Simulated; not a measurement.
Least gaps of 7 solids at two levels of theory, each on its r2SCAN cell, computed with a plane-wave code; one solid is withheld. Hybrids mostly run on coarser meshes. The set is drawn from solids with one anion, without Pb, Bi, Tl or Hg, whose band edges agree at both levels. (Simulation; spin polarisation is off.)

```csv
solid,PBE (eV),HSE06 (eV),"edges, PBE"
Sc2ZnS4 (Fd-3m),0.54,1.57,Γ
SrZrS3 (Pnma),0.60,1.39,Γ
BaZrS3 (Pnma),1.04,1.80,Γ
Rb2S (antifluorite),2.02,2.92,X → Γ
SrLi2SnS4 (I-42m),2.56,3.64,M → Γ
Li2S (antifluorite),3.39,4.34,Γ → X
```

**Question.** Fit a straight line y = a x + b, with x the PBE gap and y the HSE06 gap.

**Answer.** n = 6, Σx = 10.150, Σy = 15.660, Σx² = 23.859, Σxy = 33.483. Then a = (nΣxy − ΣxΣy)/(nΣx² − (Σx)²) = 1.045 and b = (Σy − aΣx)/n = +0.842 eV. The standard error of a is 0.050, and the residuals are Sc2ZnS4 +0.16, SrZrS3 -0.08, BaZrS3 -0.13, Rb2S -0.03, SrLi2SnS4 +0.12, Li2S -0.04 eV.

**Question.** SrLi2GeS4 (I-42m) has a PBE gap of 2.19 eV. Predict its HSE06 gap.

**Answer.** 1.045 × 2.19 + (0.842) = 3.13 eV; the run gives 3.24 eV. The miss, +0.11 eV, is within the scatter of the fitted rows (largest residual 0.16 eV).

**Question.** Is the correction a rigid shift, or does it grow with the gap?

**Answer.** The slope, 1.045 ± 0.050, can't be told from one, so these rows are served by a rigid shift of +0.92 eV. The row-by-row corrections run from +0.76 to +1.08 eV.

Spin-orbit coupling is left out, which matters wherever the heavy atoms make up the band edges.

The meshes of the hybrids are coarse, so their gaps aren't converged to the digits shown.

Time and hardware: 26 of the runs behind this (inputs of 3 to 20 atoms) needed 0.42 s to 3.4 min of wall time each (median 27 s), on 2 to 4 threads of various AMD EPYC and Intel Xeon processors, plus one NVIDIA H100 GPU for 13 of the runs. The hosts were shared, and the program was a development build.
